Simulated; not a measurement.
Runs of the program on Cu3Pd. The structure is cubic, space group Pm-3m (No. 221). Conventional cell: a = 3.690 Å, b = 3.690 Å, c = 3.690 Å, α = 90.00°, β = 90.00°, γ = 90.00°. Pd (site symmetry m-3m) is surrounded by 12 Cu at 2.61 Å. Cu (site symmetry 4/mmm) has 4 Pd at 2.61 Å and 8 Cu at 2.61 Å as nearest neighbours.

```csv
task,level,cutoff (eV),basis error allowed,pressure (GPa),V0 of scaled cells (Å³/atom),B0 (GPa)
equation of state,PBEsol,-,0.001 eV/atom,-,12.21,177
band structure,PBEsol,269,0.002 eV/atom,-4.6,-,-
single point,PBEsol,291,0.001 eV/atom,(a),-,-
band structure,LDA,269,0.002 eV/atom,-10.6,-,-
equation of state,PBEsol,-,0.002 eV/atom,-,12.21,177
```

Alike in all rows: potentials or basis all-electron LAPW, scalar-relativistic; no spin polarisation; cell as given; k mesh 7 × 7 × 7; smearing fermi-dirac 0.05 eV.

**Question.** Fill in the values left out.

**Answer.** (a) -4.7.

Not every run made on this cell is shown here.

Timing: 5 timed runs behind this (inputs of 4 atoms) needed 13 to 86 s of wall time each (median 14 s), on 2 threads of Arm Neoverse V2 or Intel Xeon Platinum 8488C (Sapphire Rapids). The hosts were shared, so the times are rough. The program was a development build.
